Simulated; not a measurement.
CrB2 under changes of volume

One of the cells (7.817 Å³/atom); the others are scaled copies at fixed shape and fractional positions:

```
Cr B
1.0
     2.97000    0.00000    0.00000
    -1.48500    2.57210    0.00000
     0.00000    0.00000    3.07000
Cr B
1 2
Direct
  0.00000 0.00000 0.00000
  0.66667 0.33333 0.50000
  0.33333 0.66667 0.50000
```

```yaml
Program: an electronic-structure code
Functional: r2SCAN
Potentials_or_basis: built-in PAW
Cutoff: "500 eV (not typed: the program's choice for these potentials)"
k_mesh: 10 × 10 × 9
Occupations: fermi-dirac, width 0.05 eV
Spin: collinear spin, ferromagnetic start
Starting_moments: "[3.0, 0.0, 0.0] μB"
```

```csv
volume (Å³/atom),energy over the lowest point (meV/atom),pressure (GPa),moment (μB per cell)
7.348,27.72,18.5,1.88
7.505,?,?,?
7.661,4.01,6.4,1.97
7.817,0.00,1.4,2.02
7.974,0.80,-3.4,2.07
8.130,6.09,-7.7,2.10
8.286,15.59,-11.8,2.13
```

Task: What does the run at 7.505 Å³/atom give?

Result: Energy over the lowest point 12.97 meV/atom; pressure 11.9 GPa; moment 1.91 μB per cell.

Worked out: A Birch-Murnaghan fit of order 3 (a polynomial in V^(-2/3)) to the other rows has its minimum at 7.87 Å³/atom with B0 = V·E''(V) = 243 GPa (rough, since the energies scatter) at fixed shape and positions, which overstates the stiffness. It gives 13.10 meV/atom at 7.505 Å³/atom, against the run's 12.97, and -dE/dV = 12.1 GPa, against 11.9. A parabola through the other rows of the moment, of slope 0.318 μB per Å³/atom there, gives 1.93 μB, against the run's 1.91.

Energies are extrapolated to zero smearing.

Caveats: the magnetic or orbital state may not be the lowest; a cell with one magnetic atom can't hold antiferromagnetic order, which such compounds often take; the PAW data sets come from PBE, with cores solved anew for the run's functional, which leaves a small shift of forces and pressure.

Time and hardware: 7 timed runs behind this (r2SCAN single point; inputs of 3 atoms) needed 6.2 to 7.4 s of wall time each (median 7 s), on 2 threads of Arm Neoverse V2. Launch command: `dft run input.yaml --threads 2 --pin off --max-ram 5632MiB --backend cpu --events-out ev --progress --plain --runs-dir out`. The hosts were shared with other jobs. The program was a development build.
